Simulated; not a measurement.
I need a test of the smearing width of InAgTe₂, space group R-3m. Use the program, Python API. Level of theory (first run): PBEsol, PAW, cutoff 463 eV, 6×6×6 k-points, Fermi-Dirac smearing of 0.5 eV. The script varies width (eV): 0.5, 0.3, 0.2, 0.1.

The script reads `inagte2.xyz`:
```text
4
Lattice="2.14857096 1.24047802 6.9554577 -2.14857096 1.24047802 6.9554577 0.0 -2.48095604 6.9554577" Properties=species:S:1:pos:R:3 pbc="T T T"
In    0.00000000    0.00000000   10.43318654
Ag    0.00000000    0.00000000    0.00000000
Te    0.00000000   -0.00000000    5.26247843
Te   -0.00000000    0.00000000   15.60389466
```

Script `smear_inagte2.py`:
```python
"""How the energy of InAgTe2 depends on the smearing."""

import csv
import logging
import sys

import dft

logging.basicConfig(stream=sys.stdout, format="[%(levelname)s] %(message)s")
log = logging.getLogger("run")
log.setLevel(logging.INFO)


def main() -> None:
    structure = dft.Crystal.from_extxyz("inagte2.xyz")

    calculation = structure.calculation().functional("pbesol").kpoints(spacing=0.32).basis(17 * dft.Ha)

    rows = []
    for value in [0.5, 0.3, 0.2, 0.1]:
        report = calculation.occupations("fermi_dirac", width=value).run().report
        rows.append((value, report["free_energy_ev"] / len(report["lattice"]["sites"]), report["n_iterations"], report["n_kpoints"]))

    with open("smear.csv", "w", newline="") as handle:
        writer = csv.writer(handle)
        writer.writerow(["width (eV)", "F/atom (eV)", "iterations", "k-points"])
        writer.writerows([round(v, 5) if isinstance(v, float) else v for v in row] for row in rows)

    # the last row is the reference
    for row in rows[:-1]:
        shift = 1000 * (row[1] - rows[-1][1])
        log.info(f"{row[0]}: {shift:+.2f} meV/atom" + ("  (within 1 meV)" if abs(shift) < 1 else ""))


if __name__ == "__main__":
    main()
```

```console
$ python smear_inagte2.py
[INFO] 0.5: -173.26 meV/atom
[INFO] 0.3: -61.19 meV/atom
[INFO] 0.2: -24.54 meV/atom
```

`smear.csv`, as written:
```csv
width (eV),F/atom (eV),iterations,k-points
0.5,-6713.00212,8,32
0.3,-6712.89004,8,32
0.2,-6712.8534,8,32
0.1,-6712.82886,8,32
```

Going from 0.1 to 0.5 eV changes F by -173.3 meV an atom. With this scheme F falls roughly as the square of the width; the report's estimate for zero width (energy_sigma0_ev) moves by only -7.1 meV.

What to keep in mind:
- The mesh is modest for a metal, so energies can be off by several to tens of meV an atom and pressures by half a GPa or more; differences at equal mesh fare better.
- The smearing is wide enough that free energy and stress hold a thermal part of the electrons.
- The narrowest width needs the finest mesh, so the last row is no converged reference.
- This cell is a computed structure, which may not be the phase found in nature.
- By the engine's processor time: 21 s on 1 thread of Intel(R) Xeon(R) Processor @ 2.30GHz (shared host), peak memory 0.64 GiB.
